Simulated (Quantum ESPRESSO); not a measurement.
**TiO: equation of state with r2SCAN**

The system is TiO.

```
Ti O
1.0
     3.03100    0.00000    0.00000
    -1.51550    2.62492    0.00000
     0.00000    0.00000    3.23770
Ti O
1 1
Direct
  0.66667 0.33333 0.00000
  0.00000 0.00000 0.50000
```

| Quantity | Value |
| --- | --- |
| Program | Quantum ESPRESSO 7.5 |
| Task | equation of state |
| Functional | r2SCAN |
| Potentials or basis | SG15 PBE 1.2 |
| Cutoff | 1197 eV |
| Density cutoff | 4789 eV |
| k mesh | 8 × 8 × 6 |
| Occupations | fermi-dirac, width 0.05 eV |
| Spin | no spin polarisation |
| Symmetry | off |
| Mixing beta | 0.5 |
| Most SCF iterations | 120 |
| SCF threshold | 1e-08 Ry |

The equilibrium volume is outside the volumes run.

Energy against volume, from the lowest point:
```tsv
volume (Å³/atom)	energy (meV/atom)
12.107	0.00
12.365	59.38
12.622	120.89
12.880	184.20
13.137	249.00
13.395	315.03
13.653	382.06
```

All runs of the series together: 28 min on 2 threads of Intel(R) Xeon(R) Platinum 8259CL CPU @ 2.50GHz (Skylake/Cascade Lake), with other jobs on the host.

Caveat: the potentials were made for another functional, which shifts forces and pressure.
